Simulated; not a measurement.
# Cr3As (I4/mmm): settings compared, part 2 of 3

The steps go on from the part before.

## 3. Band structure, LDA, collinear spin, ferromagnetic start

Contents of input.yaml:

```yaml
crystal:
  lattice:
    - [-1.735721, 1.735721, 4.09065]
    - [1.735721, -1.735721, 4.09065]
    - [1.735721, 1.735721, -4.09065]
  atoms:
    - { symbol: As, position: [0.0, 0.0, 0.0] }
    - { symbol: Cr, position: [0.5, 0.5, 0.0], spin: 3.0 }
    - { symbol: Cr, position: [0.25, 0.75, 0.5], spin: 3.0 }
    - { symbol: Cr, position: [0.75, 0.25, 0.5], spin: 3.0 }
kpoints:
  mp_grid: { grid: [11, 11, 11] }
  band_path:
    path:
      - [0.0, 0.0, 0.0]
      - [0.5, -0.5, 0.0]
      - [0.5, -0.5, 0.0900212824]
      - [0.2950106412, -0.2950106412, 0.2950106412]
      - [0.0, 0.0, 0.0]
      - [0.5, 0.5, -0.5]
      - [0.7049893588, 0.2950106412, -0.2950106412]
      - [0.5, 0.0, 0.0]
    npoints: 10
scf:
  occupations: { method: fermi_dirac, width: 0.05 }
hamiltonian:
  xc: lda
  pseudopotentials: { kind: all_electron, lapw: { basis_error: 0.002 } }
magnetization:
  spin_polarized: true
output:
  forces: true
  stress: true
  eigenvalues: true
```

Potentials or basis: all-electron LAPW, scalar-relativistic.

Launch:

```bash
$ dft run input.yaml --threads 4 --pin off --max-ram 12288MiB --backend cpu --events-out ev --progress --plain --runs-dir out
```

The log of the run:

```text
Warning: RAYON_NUM_THREADS=4 ignored (pool sized by the plan → 4); use --threads N
LAPW: plane waves up to 8.653 Å⁻¹, error target 2.0e-3 eV per atom; small_component_spin mean_spin; Cr in spheres of 1.227 Å, 14 of its electrons in bands, Dirac shells []; As in spheres of 1.227 Å, 23 of its electrons in bands, Dirac shells [] (how accurate: hamiltonian.pseudopotentials.lapw.basis_error, Limitations)
Engine: dft, x86_64-unknown-linux-gnu
Pseudopotentials: kind: all_electron
Pseudopotential: As, LAPW, valence charge 23, lapw/all_electron/scalar/gaussian/As, Koelling and Harmon's equation, gaussian nucleus
Pseudopotential: Cr, LAPW, valence charge 14, lapw/all_electron/scalar/gaussian/Cr, Koelling and Harmon's equation, gaussian nucleus
Functional definition: SPW92
  exchange = slater_x
  correlation = pw_c
Crystal: 4 atoms, lattice volume = 49.296 Å³
Basis set: ecut = 285.25748562735515 eV, 551 PW (Γ), FFT grids on a1+a3, a2+a3, a3, exchange–correlation at level 2
Bands: 45, of which v1, the nominal top of the filled ones, is band 33 counted from 1 (32 counted from 0)
Symmetry: 16 space group operations
Space group: I4/mmm (ITA 139), of the structure as read, at distance tolerance 3.7e-5 Å
Magnetic group: BNS 139.531 (UNI 1191), of the structure as read, at distance tolerance 3.7e-5 Å
k-points: 126 of 1331
Non-local potential: As, projectors of the file, none
Non-local potential: Cr, projectors of the file, none
Initial density: superposition of atomic densities (chi_scale 0.1, normalization cell, long waves kept (reshape's long-wave potential 0.00 eV rms))
Starting moments: Σ|m| = 9 μB on 3 of 4 sites
Initial wavefunctions: plane waves of lowest kinetic energy (no species holds an atomic orbital)
Functional: x = slater, c = lda
iter 1 solved again at ethr=1.43e-3 eV; its pass at ethr=1.00e-1 eV (dr2=9.27e-1 eV) is discarded
SCF iter   1: F=—  HF=-147065.054952 eV  |F-HF|=—  |Δ(HF+E_count)|=         —  Δρ=1.10e-1 (↑1.10e-1 ↓8.69e-2)  dr2=9.29e-1  dr2_m=4.11e0  M=1.545 μB ∫|m|=1.637 μB  β_m=0.30  ethr=1.43e-3  ⟨swp⟩=2.0  Hψ=71779  notcnv=0
Mixer restart at iter 1: flushing history
preconditioner: auto → Kerker (q_TF=auto, 2.857 Å⁻¹)  [metal: Δε(μ)=0.003 eV  Ē_g=7.634 eV  σ=0.050 eV  W_gap=0.02  n_scr=14 (ndim 8)  ℏωp=25.4 eV  f_vac=0.000  D(μ)=4.00/eV (n_scr^D=36)]
spin=Collinear: Kerker preconditioning applied to the charge; magnetization (m = ρ↑ − ρ↓) channel mixes plain (no charge-response kernel on spin).
SCF iter   2: F=—  HF=-147064.675113 eV  |F-HF|=—  |Δ(HF+E_count)|=   3.80e-1  Δρ=7.34e-2 (↑7.34e-2 ↓6.53e-2)  dr2=3.18e-1  dr2_m=2.09e0  M=1.457 μB ∫|m|=1.549 μB  β_m=0.58  ethr=1.43e-3  ⟨swp⟩=2.6  Hψ=35389  notcnv=0
SCF iter   3: F=—  HF=-147065.388884 eV  |F-HF|=—  |Δ(HF+E_count)|=   7.14e-1  Δρ=3.05e-2 (↑3.05e-2 ↓1.53e-2)  dr2=5.17e-1  dr2_m=1.39e-1  M=0.816 μB ∫|m|=0.876 μB  β_m=0.51  ethr=4.88e-4  ⟨swp⟩=3.0  Hψ=37541  notcnv=0
iter 4 solved again at ethr=2.97e-5 eV; its pass at ethr=4.88e-4 eV (dr2=1.93e-2 eV) is discarded
SCF iter   4: F=—  HF=-147064.796075 eV  |F-HF|=—  |Δ(HF+E_count)|=   5.93e-1  Δρ=4.66e-3 (↑4.66e-3 ↓3.77e-3)  dr2=1.93e-2  dr2_m=4.17e-3  M=0.740 μB ∫|m|=0.972 μB  β_m=0.75  ethr=2.97e-5  ⟨swp⟩=2.0  Hψ=58709  notcnv=0
SCF iter   5: F=—  HF=-147064.797338 eV  |F-HF|=—  |Δ(HF+E_count)|=         —  Δρ=3.31e-3 (↑3.31e-3 ↓1.73e-3)  dr2=7.90e-3  dr2_m=1.96e-3  M=0.724 μB ∫|m|=1.088 μB  β_m=0.88  ethr=2.97e-5  ⟨swp⟩=2.0  Hψ=31447  notcnv=0
the basis was enlarged: its passes take 856.9 KiB over the memory plan, 4 of 4 planned eigensolver slots
SCF iter   6: F=—  HF=-147064.798802 eV  |F-HF|=—  |Δ(HF+E_count)|=   1.46e-3  Δρ=2.77e-3 (↑2.77e-3 ↓1.61e-3)  dr2=2.02e-2  dr2_m=2.16e-4  M=0.673 μB ∫|m|=1.075 μB  β_m=0.67  ethr=1.22e-5  ⟨swp⟩=3.0  Hψ=34635  notcnv=0
SCF iter   7: F=—  HF=-147064.796547 eV  |F-HF|=—  |Δ(HF+E_count)|=   2.26e-3  Δρ=5.13e-4 (↑4.78e-4 ↓5.13e-4)  dr2=9.59e-4  dr2_m=3.48e-6  M=0.699 μB ∫|m|=1.123 μB  β_m=0.63  ethr=1.22e-5  ⟨swp⟩=2.0  Hψ=31425  notcnv=0
SCF iter   8: F=—  HF=-147064.795740 eV  |F-HF|=—  |Δ(HF+E_count)|=   8.07e-4  Δρ=2.17e-4 (↑1.37e-4 ↓2.17e-4)  dr2=6.48e-5  dr2_m=3.89e-6  M=0.706 μB ∫|m|=1.133 μB  β_m=0.74  ethr=1.48e-6  ⟨swp⟩=2.0  Hψ=31422  notcnv=0
SCF iter   9: F=—  HF=-147064.795740 eV  |F-HF|=—  |Δ(HF+E_count)|=   5.95e-7  Δρ=8.24e-5 (↑6.61e-5 ↓8.24e-5)  dr2=2.03e-5  dr2_m=1.46e-7  M=0.708 μB ∫|m|=1.137 μB  β_m=0.87  ethr=9.97e-8  ⟨swp⟩=2.0  Hψ=31422  notcnv=0
SCF iter  10: F=—  HF=-147064.795741 eV  |F-HF|=—  |Δ(HF+E_count)|=   1.32e-6  Δρ=2.41e-5 (↑2.41e-5 ↓1.47e-5)  dr2=1.59e-6  dr2_m=3.06e-8  M=0.709 μB ∫|m|=1.138 μB  β_m=0.94  ethr=3.12e-8  ⟨swp⟩=2.0  Hψ=31418  notcnv=0
SCF iter  11: F=—  HF=-147064.795741 eV  |F-HF|=—  |Δ(HF+E_count)|=   1.12e-7  Δρ=6.17e-6 (↑5.56e-6 ↓6.17e-6)  dr2=1.48e-7  dr2_m=3.99e-9  M=0.709 μB ∫|m|=1.138 μB  β_m=0.96  ethr=2.44e-9  ⟨swp⟩=2.0  Hψ=31415  notcnv=0
SCF iter  12: F=—  HF=-147064.795741 eV  |F-HF|=—  |Δ(HF+E_count)|=   3.64e-8  Δρ=8.26e-7 (↑8.26e-7 ↓7.52e-7)  dr2=7.22e-10  dr2_m=1.10e-10  M=0.709 μB ∫|m|=1.138 μB  β_m=0.95  ethr=2.28e-10  ⟨swp⟩=2.0  Hψ=31421  notcnv=0
SCF iter  13: F=-147064.795741 eV  HF=-147064.795741 eV  |F-HF|=3.06e-9  |Δ(HF+E_count)|=  6.40e-10  Δρ=6.52e-7 (↑6.52e-7 ↓4.99e-7)  dr2=1.41e-9  dr2_m=6.23e-12  M=0.709 μB ∫|m|=1.138 μB  ethr=4.74e-12 (applied; sched 1.11e-12)  ⟨swp⟩=2.0  Hψ=31415  notcnv=0
SCF 1 converged in 13 iterations: F = -147064.795741 eV  dr2 = 1.41e-9
WARN: the starting moments were not kept: 2 of 3 ended reversed and 1 kept their direction, counting a site from 0.1 of the cell's largest site moment. The largest reversed, site 3 (counted from 0, in the order of the report's site_moments_mub), started with +3.0 μB and closes at -9.2e-2 μB in its sphere. The net magnetisation is 7.0e-1 μB in size, at most 0.1 of the 9 μB that the starting moments add up to as vectors. The SCF closed on another magnetic arrangement than the starting moments describe; that does not show which of the two is lower. To try another start: change the starting moments (crystal.atoms[].spin, magnetization.per_species, magnetization.initial_magnetization, or on a non-collinear deck that types none of these the spinor_matrix: blocks that start its atoms; where the total moment is fixed, keep their sum and leave initial_magnetization as it is; typed ones take the place of any that the run laid by itself, positive ones on a crystal's lanthanoids without a Hubbard term where scf.initial_density.shell_occupations: [] is typed); see also scf.mixing.spin_hold.
NSCF: frozen V_eff on 71 k-points
SCF converged after 13 iterations
Magnetization: 0.7091 μB (32.8545 up, 32.1455 down)
Absolute magnetization: 1.1380 μB (∫|ρ↑−ρ↓|)
Spin contamination: 0.1131 ħ² per cell (⟨S²⟩ above its minimum at these occupations)
Per-site moments (μB) at R_I (Å): [(-0.00857533342536243, 1.227340071059102), (0.8710983930200538, 1.227340071059102), (-0.09246924288294345, 1.227340071059102), (-0.09246924288294345, 1.227340071059102)]
Free energy (F): -147064.795741 eV
Harris-Foulkes:  -147064.795741 eV  (|F-HF|=3.06e-9)
Internal energy: -147064.764635 eV  (E = F + TS)
E sigma→0 (E₀):  -147064.780188 eV
Entropy (-TS):   -0.031105 eV (-7.776 meV/atom)
Fermi energy:    19.374036 eV
--- Per-component energies (eV) ---
  E_band       = -1521.881707
  E_kinetic    = 149353.044780
  E_xc         = -6018.690075
  E_electrostatic = -290399.119341  (all electrons and nuclei)
  E_smearing   = -0.031105  (= −TS)
  E_closure    = 0.000000  (closes the sum)
  E_atoms      = -147027.832103  (free atoms, spherical and without spin; not in F)
  Σ components = -147064.795741   (vs F -147064.795741, Δ=0.00e0)
  Basis errors (estimates in eV, not in F): energy 5.2e-4 per atom: plane waves 4.6e-4 (2.5e-4 summed), levels above the bands 1.0e-81, relativity 5.0e-9, radial functions 5.7e-5, core shells 1.2e-7; eigenvalues (radial functions only) 2.3e-6; not estimated: angular momenta, meshes, grids; target (lapw.basis_error) 2.0e-3; muffin-tin radii Cr 1.227 Å, As 1.227 Å
--- Forces (eV/Å), atoms counted from 1 ---
  atom   1  As    -0.00000000    -0.00000000     0.00000000
  atom   2  Cr    -0.00000000    -0.00000000     0.00000000
  atom   3  Cr     0.00000000     0.00000000     0.00000000
  atom   4  Cr     0.00000000     0.00000000     0.00000000
  max |Σ_I F_I| component: 1.73e-18 eV/Å
--- Stress (GPa, compression-positive) ---
      -15.215222       0.000000       0.000000
        0.000000     -15.215222       0.000000
        0.000000       0.000000     -14.793351
  P = ⅓ Tr σ = -15.0746 GPa (-150.746 kbar)
--- Band table (eV; the first three rows and the last of 252) ---
  k-point 0 ↑: bands = ["-165.4961", "-109.4432", "-109.3988", "-109.3988", "-51.8653", "-51.6247", "-51.4392", "-23.6752", "-23.6296", "-23.6296", "-23.5454", "-23.5454", "-23.2138", "-23.1953", "-22.9467", "-22.9467", "-17.0034", "-16.9834", "-16.9834", "-16.9752", "-16.9567", "5.4889", "14.2969", "14.6848", "15.8406", "15.8406", "16.5235", "16.8219", "16.9504", "18.2237", "18.2237", "18.7776", "18.9450", "19.8178", "20.4705", "20.4705", "21.3231", "21.5663", "21.5663", "21.9086", "22.4936", "26.1215", "26.8142", "26.8142", "27.5657"]
  k-point 1 ↑: bands = ["-165.4961", "-109.4432", "-109.3988", "-109.3988", "-51.8640", "-51.6180", "-51.4469", "-23.6750", "-23.6365", "-23.6328", "-23.5441", "-23.4947", "-23.2144", "-23.1978", "-23.0032", "-22.9422", "-17.0025", "-16.9837", "-16.9834", "-16.9736", "-16.9557", "5.6587", "14.3319", "14.8133", "15.2503", "15.5555", "16.7093", "16.9099", "17.1637", "18.0159", "18.2789", "18.7552", "19.0888", "19.8455", "20.4665", "20.6989", "20.8466", "21.1194", "21.6343", "22.0976", "23.2659", "25.4976", "26.4166", "26.7014", "27.6736"]
  k-point 2 ↑: bands = ["-165.4961", "-109.4432", "-109.3988", "-109.3988", "-51.8605", "-51.5996", "-51.4675", "-23.6825", "-23.6548", "-23.6400", "-23.5302", "-23.3575", "-23.2161", "-23.2069", "-23.1535", "-22.9301", "-17.0007", "-16.9844", "-16.9832", "-16.9705", "-16.9530", "6.1211", "13.9864", "14.4135", "15.1254", "15.4531", "16.9735", "16.9968", "17.5074", "17.7744", "18.2155", "18.7184", "19.3347", "19.7504", "20.2932", "20.6018", "20.7317", "21.4697", "21.5164", "21.5440", "23.7259", "24.4889", "26.5376", "27.7472", "28.2879"]
  k-point 125 ↓: bands = ["-165.4979", "-109.4445", "-109.4015", "-109.4014", "-51.7229", "-51.5345", "-50.9859", "-23.6320", "-23.6308", "-23.4677", "-23.3051", "-23.0566", "-23.0517", "-22.7369", "-22.7360", "-22.7229", "-17.0038", "-16.9881", "-16.9880", "-16.9762", "-16.9633", "6.2065", "11.9823", "15.1620", "15.9207", "16.5570", "16.6294", "16.8127", "17.3030", "17.4881", "17.8539", "19.5153", "19.7257", "20.2700", "20.4138", "20.9112", "21.0504", "21.2275", "21.3302", "22.2664", "24.9650", "25.1824", "28.2312", "29.2442", "29.2621"]
```

Run time: 36 s. Hardware: 4 threads of Intel Xeon 6975P-C (Granite Rapids), shared host; peak memory 1.3 GiB.

Results:

```
Free energy             : -147064.7957 eV
Pressure                : -15.1 GPa
Band gap along the path : none (metal or under the smearing width)
Net moment              : 0.71 μB per cell
Absolute moment         : 1.14 μB per cell
Site moments            : As -0.01; Cr +0.87, -0.09 μB
```

Stress tensor (GPa, compression positive):
```
-15.22   0.00   0.00
  0.00 -15.22   0.00
  0.00   0.00 -14.79
```

Levels at the corners of the path, in eV from the Fermi level:
Spin up:
```csv
point,band 31,band 32,band 33,band 34,band 35,band 36
Γ,-1.15,-0.60,-0.43,0.44,1.10,1.10
X,-1.18,-0.37,-0.36,0.34,0.41,0.50
Y,-1.33,-0.50,-0.25,0.15,0.46,0.82
S,-0.73,-0.69,-0.15,0.21,0.49,0.62
Γ,-1.15,-0.60,-0.43,0.44,1.10,1.10
Z,-1.70,-0.96,-0.21,1.02,1.02,1.28
S1,-0.73,-0.69,-0.15,0.21,0.49,0.62
N,-0.76,-0.60,-0.40,-0.05,0.34,0.39
```
Spin down:
| point | band 28 | band 29 | band 30 | band 31 | band 32 | band 33 | band 34 | band 35 | band 36 | band 37 |
| --- | --- | --- | --- | --- | --- | --- | --- | --- | --- | --- |
| Γ | -2.42 | -1.92 | -0.71 | -0.71 | -0.16 | -0.04 | 0.39 | 1.06 | 1.06 | 1.85 |
| X | -2.06 | -1.44 | -1.18 | -1.13 | 0.21 | 0.25 | 0.32 | 0.35 | 1.06 | 1.11 |
| Y | -1.83 | -1.44 | -1.32 | -1.26 | -0.44 | 0.37 | 0.39 | 0.76 | 1.21 | 1.23 |
| S | -2.03 | -1.31 | -1.14 | -0.59 | -0.26 | -0.21 | 0.28 | 0.56 | 0.92 | 1.57 |
| Γ | -2.42 | -1.92 | -0.71 | -0.71 | -0.16 | -0.04 | 0.39 | 1.06 | 1.06 | 1.85 |
| Z | -2.64 | -2.00 | -1.67 | -1.67 | -0.34 | 0.47 | 0.95 | 0.95 | 1.68 | 1.68 |
| S1 | -2.03 | -1.31 | -1.14 | -0.59 | -0.26 | -0.21 | 0.28 | 0.56 | 0.92 | 1.57 |
| N | -1.67 | -1.27 | -0.81 | -0.67 | -0.59 | 0.03 | 0.05 | 0.26 | 0.72 | 1.28 |

Caveat: the starting moments weren't kept.

[end of part 2 of 3]
